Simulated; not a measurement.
**Sb: the effect of functional**

Sb:

```
Sb
1.0
     3.05866    0.00000    0.00000
     0.00000    4.25877    0.00000
    -0.03812    0.00000    4.31591
Sb
2
Direct
  0.01139 0.25000 0.24117
  0.98861 0.75000 0.75883
```

This isn't the form of Sb at room conditions, which is rhombohedral.

The cell isn't the ideal one: volume scaled by 0.94.

Alike in all runs:

| Item | Value |
| --- | --- |
| Program | unnamed code |
| Task | single point |
| Potentials or basis | all-electron LAPW, scalar-relativistic |
| Cutoff | 216 eV (chosen from the basis error) |
| Basis error allowed | 0.001 eV/atom |
| k mesh | 9 × 6 × 6 |
| Occupations | fermi-dirac, width 0.05 eV |
| Spin | no spin polarisation |

```tsv
functional	pressure (GPa)	largest force (eV/Å)
LDA	0.2	0.11
PBEsol	?	?
r2SCAN	3.1	0.13
```

**Question.** What does the run with functional PBEsol give?

**Answer.** Pressure 1.4 GPa; largest force 0.14 eV/Å.

Runs at the PBE level aren't shown here.

Wall time of the runs with 2 atoms in the input: r2SCAN single point, 34 s; PBEsol single point, 34 s; LDA single point, 39 s. They ran on one thread of Intel Xeon at 2.7 GHz. This isn't a like-for-like benchmark. The hosts were shared with other jobs. The program was a development build.
